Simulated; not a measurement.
**KCdF₃: ³⁹K nuclear quadrupole resonance**

Cell: a computed structure from the Materials Project (it need not be an observed phase), atoms as given.

Space group Pnma (No. 62); a = 6.1811, b = 8.6414, c = 6.0821 Å.

| site | Wyckoff | site symmetry | x | y | z |
| --- | --- | --- | --- | --- | --- |
| K | 4c | .m. | 0.0435 | 0.2500 | 0.9900 |
| Cd | 4b | -1 | 0.0000 | 0.0000 | 0.5000 |
| F9 | 8d | 1 | 0.2929 | 0.4572 | 0.7054 |
| F17 | 4c | .m. | 0.4732 | 0.2500 | 0.0816 |

One atom of each set is listed.

Level of theory: DFT, r2SCAN, plane waves and PAW, scalar-relativistic, 500 eV cutoff, Γ-centred 4×3×4 k-points, Fermi–Dirac smearing 0.02 eV.

³⁹K: I = 3/2, Q = 60.30 mb (year-2017 value). Static lattice, zero field.

Question: Predict the zero-field ³⁹K lines of each site.

Answer: For I = 3/2 there is one line, ν = (|C_Q|/2)(1 + η²/3)^½.

```json
{"site": "K", "atoms": "4", "V_zz (10²¹ V/m²)": "-1.18", "C_Q (MHz)": "-1.72", "η": "0.42", "line frequencies (MHz)": "0.886"}
```

Question: And for ⁴¹K (I = 3/2, Q = 73.40 mb) on K?

Answer: C_Q scales with Q to -2.10 MHz, with lines at 1.08 MHz.

Cost: the run behind this (20 atoms in its input) took 97 s (wall time) on one thread of Intel Xeon Platinum 8488C (Sapphire Rapids). The command was `dft run input.yaml --threads 1 --pin off --max-ram 2560MiB --backend cpu --events-out ev --progress --plain --runs-dir out`. The host was shared with other jobs. The program was a development build.
